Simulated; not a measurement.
# K2TeCl6: the band gap up the ladder of functionals

An exercise on one series of results from a longer session: the logs are not shown, and one member is left open.

Program: an electronic-structure code. PAW datasets, plane waves. No spin polarisation and no zero-point or thermal motion.

## The cell

The cell was relaxed beforehand with r2SCAN+rVV10.

It is cubic, Fm-3m (No. 225); a = 10.034 Å in the conventional setting, 28.06 Å³ an atom. Around K lie 12 Cl at 3.55 Å; around Te lie 6 Cl at 2.54 Å; around Cl lie 1 Te at 2.54 Å and 4 K at 3.55 Å.

As a file:

```
CELL_PARAMETERS angstrom
0.00000 5.01683 5.01683
5.01683 0.00000 5.01683
5.01683 5.01683 0.00000
ATOMIC_POSITIONS crystal
K 0.25000 0.25000 0.25000
K 0.75000 0.75000 0.75000
Te 0.00000 0.00000 0.00000
Cl 0.25282 0.25282 0.74718
Cl 0.74718 0.74718 0.25282
Cl 0.25282 0.74718 0.25282
Cl 0.25282 0.74718 0.74718
Cl 0.74718 0.25282 0.74718
Cl 0.74718 0.25282 0.25282
```

The first run:

Input file input.yaml:

```yaml
crystal:
  lattice:
    - [0.0, 5.0168293472, 5.0168293472]
    - [5.0168293472, 0.0, 5.0168293472]
    - [5.0168293472, 5.0168293472, 0.0]
  atoms:
    - { symbol: K, position: [0.25, 0.25, 0.25] }
    - { symbol: K, position: [0.75, 0.75, 0.75] }
    - { symbol: Te, position: [0.0, 0.0, 0.0] }
    - { symbol: Cl, position: [0.2528180795, 0.2528180795, 0.7471819205] }
    - { symbol: Cl, position: [0.7471819205, 0.7471819205, 0.2528180795] }
    - { symbol: Cl, position: [0.2528180795, 0.7471819205, 0.2528180795] }
    - { symbol: Cl, position: [0.2528180795, 0.7471819205, 0.7471819205] }
    - { symbol: Cl, position: [0.7471819205, 0.2528180795, 0.7471819205] }
    - { symbol: Cl, position: [0.7471819205, 0.2528180795, 0.2528180795] }
kpoints:
  mp_grid: { grid: [4, 4, 4] }
  band_path:
    path:
      - [[0.0, 0.0, 0.0], [0.5, 2.888271299623e-35, 0.5], [0.625, 0.25, 0.625]]
      - [[0.375, 0.375, 0.75], [0.0, 0.0, 0.0], [0.5, 0.5, 0.5], [0.5, 0.25, 0.75], [0.5, 2.888271299623e-35, 0.5]]
    npoints: 10
hamiltonian:
  xc: pbe
scf:
  occupations: { method: fermi_dirac, width: 0.02 }
  n_extra_bands: 6
output:
  forces: true
  stress: true
  eigenvalues: true
```

Run with:

```bash
dft run input.yaml --threads 2 --pin off --max-ram 20275MiB --backend cpu --events-out ev --progress --plain --runs-dir out
```

Among the steps run: Band structure with PBE; r2SCAN; HSE06 at the same geometry; PBE+SOC at the same geometry; PBE0 at the same geometry.

One of the session's tables, all rows but one given; the rest of the session is left out.

| level | gap (eV) |
| --- | --- |
| PBE | 2.40 |
| r2SCAN | 2.61 |
| HSE06 | ? |
| PBE+SOC | 2.30 |
| PBE0 | 3.80 |

**Question.** Estimate the row for HSE06.

The run gave: gap (eV): 3.11. In the column «gap (eV)» it lies between r2SCAN (2.61) and PBE0 (3.80).

PBE+SOC gives the least gap, 2.30 eV, and PBE0 the largest, 3.80 eV. PBE reaches 77 % of the HSE06 value, and r2SCAN 84 %. PBE0 lies 0.69 eV above HSE06, which differs from it by screening the long-range exchange.

To keep in mind: Warnings in the runs' records: stress exchange threshold loose, stress scf threshold loose.

Time and hardware: 5 timed runs behind this (inputs of 9 atoms) needed 6 to 71 s of wall time each (median 7 s), on 2 threads of AMD EPYC 7R13 (Zen 3), plus one NVIDIA H100 GPU for 3 of the runs. For example: PBE band structure, 6.9 s on 2 threads; r2SCAN single point, 7 s on 2 threads; HSE06 single point, 61 s on one NVIDIA H100 GPU, with 2 threads; PBE0 single point, 71 s on one NVIDIA H100 GPU, with 2 threads. The times give a sense of scale, and aren't a controlled comparison. The hosts were shared, and the program was a development build.
